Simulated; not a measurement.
## ZrO2 under changes of volume

One of the cells (11.730 Å³/atom); the others are scaled copies at fixed shape and fractional positions:

```xyz
12
Lattice="5.1487 0.0000 0.0000 0.0000 5.2023 0.0000 -0.8478 0.0000 5.2552" Properties=species:S:1:pos:R:3 pbc="T T T"
Zr    0.8210    2.3946    3.7259
Zr    3.0560    4.9958    4.1568
Zr    3.4799    2.8077    1.5293
Zr    1.2449    0.2065    1.0983
O    -0.3601    0.8766    4.4474
O     4.2372    3.4777    3.4353
O     4.6611    4.3257    0.8077
O     0.0637    1.7246    1.8199
O     1.4816    3.8710    5.1459
O     2.3954    1.2699    2.7369
O     2.8193    1.3313    0.1093
O     1.9055    3.9324    2.5183
```

| Property | Result |
| --- | --- |
| Program | unnamed code |
| Functional | PBEsol |
| Potentials or basis | built-in PAW |
| Cutoff | 420 eV (not typed: the program's choice for these potentials) |
| k mesh | 5 × 5 × 5 |
| Occupations | fermi-dirac, width 0.05 eV |
| Spin | spin-orbit coupling, no magnetisation |

```tsv
volume (Å³/atom)	energy over the lowest point (meV/atom)	pressure (GPa)	gap on the mesh (eV)	largest force (eV/Å)
11.026	26.13	14.5	3.84	0.436
11.261	9.30	8.5	3.77	0.301
11.495	?	?	?	?
11.730	0.00	-1.8	3.62	0.155
11.965	5.91	-6.2	3.55	0.203
12.199	17.96	-10.2	3.48	0.288
```

Question: What does the run at 11.495 Å³/atom give?

Answer: Energy over the lowest point 0.89 meV/atom; pressure 3.1 GPa; gap on the mesh 3.69 eV; largest force 0.195 eV/Å.

Worked out: A Birch-Murnaghan fit of order 3 (a polynomial in V^(-2/3)) to the other rows has its minimum at 11.64 Å³/atom with B0 = V·E''(V) = 240 GPa and B' = 4.1 at fixed shape and positions, which overstates the stiffness. It gives 0.89 meV/atom at 11.495 Å³/atom, against the run's 0.89, and -dE/dV = 3.1 GPa, against 3.1. A straight line through the other rows of the gap, of slope -3.58 eV per unit of ln V, gives 3.69 eV, against the run's 3.69.

Energies are extrapolated to zero smearing.

Caveats: odd divisions of the mesh miss points on the zone boundary, where band edges often lie, so the gap on the mesh can be too wide; the PAW data sets come from PBE, with cores solved anew for the run's functional, which leaves a small shift of forces and pressure.

A mesh can miss the band edges.

Cost: 6 timed runs behind this (PBEsol single point with spin-orbit coupling; inputs of 12 atoms) needed 77 s to 2.9 min of wall time each (median 2.1 min), on 2 threads of Intel Xeon Platinum 8259CL (Skylake/Cascade Lake). Launch command: `dft run input.yaml --threads 2 --pin off --max-ram 5120MiB --backend cpu --events-out ev --progress --plain --runs-dir out`. The hosts were shared with other jobs. The program was a development build.
